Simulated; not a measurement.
# VPt₃: competing structures

The calculation used an electronic-structure code, DFT PBE, scalar-relativistic, plane waves, PAW. All cells share a 420 eV cutoff and Γ-centred k meshes spaced at most 0.3 Å⁻¹ (0.19 for metals, 2π included).

All energies are static (0 K, no zero-point motion). Only the structures computed here compete, so a lower one can exist. For metals, differences of a few meV/atom aren't resolved. Spin–orbit coupling is left out. Magnetic atoms first started from parallel or listed moments, and other orders weren't tried. A dash marks a run without spin. The functional can misorder magnetic and non-magnetic phases.

```csv
#,started from,space group,atoms,V (Å³/atom),ΔE (meV/atom),gap on mesh (eV),net m per atom / largest site m (μB)
1,database cell,I4/mmm (No. 139),4,15.0,0,0.00,0.16 / 0.70
2,database cell,Pm-3m (No. 221),4,15.0,16,0.00,0.32 / 1.45
3,database cell,R-3m (No. 166),4,15.1,142,0.00,-
4,A15 type,Pm-3n (No. 223),8,15.5,208,0.00,-
5,Li3N type,P6/mmm (No. 191),4,20.5,1146,0.00,-
```

The lowest structure: Space group I4/mmm (No. 139), tetragonal, a = 3.886 Å, c = 7.929 Å. Around V lie 12 Pt at 2.75–2.78 Å; Pt on Wyckoff site b (1 atom of the primitive cell) is coordinated by 4 V at 2.75 Å and 8 Pt at 2.78 Å; Pt on Wyckoff site d (2 atoms of the primitive cell) has 8 Pt at 2.75–2.78 Å and 4 V at 2.78 Å. Its energy against the elements is -0.46 eV/atom. The zero of energy is the lowest elemental structures computed at the same level; no fitted shifts are applied.

```
V Pt
1.0
    -1.94308    1.94308    3.96443
     1.94308   -1.94308    3.96443
     1.94308    1.94308   -3.96443
V Pt
1 3
Direct
  0.00000 0.00000 0.00000
  0.50000 0.50000 0.00000
  0.75000 0.25000 0.50000
  0.25000 0.75000 0.50000
```

The second: Space group Pm-3m (No. 221), cubic, a = 3.919 Å. V has 12 Pt at 2.77 Å; Pt has 4 V at 2.77 Å and 8 Pt at 2.77 Å.

Run times: 12 of the runs behind this took 4.2 s to 8.5 min of wall time each (median 1.8 min), on 1 to 4 threads of various Arm Neoverse and Intel Xeon processors (where recorded). Launch command of the longest: `dft run input.yaml --threads 1 --pin off --max-ram 2560MiB --backend cpu --events-out ev --progress --plain --runs-dir out`. Some hosts were shared with other jobs. The program was a development build.
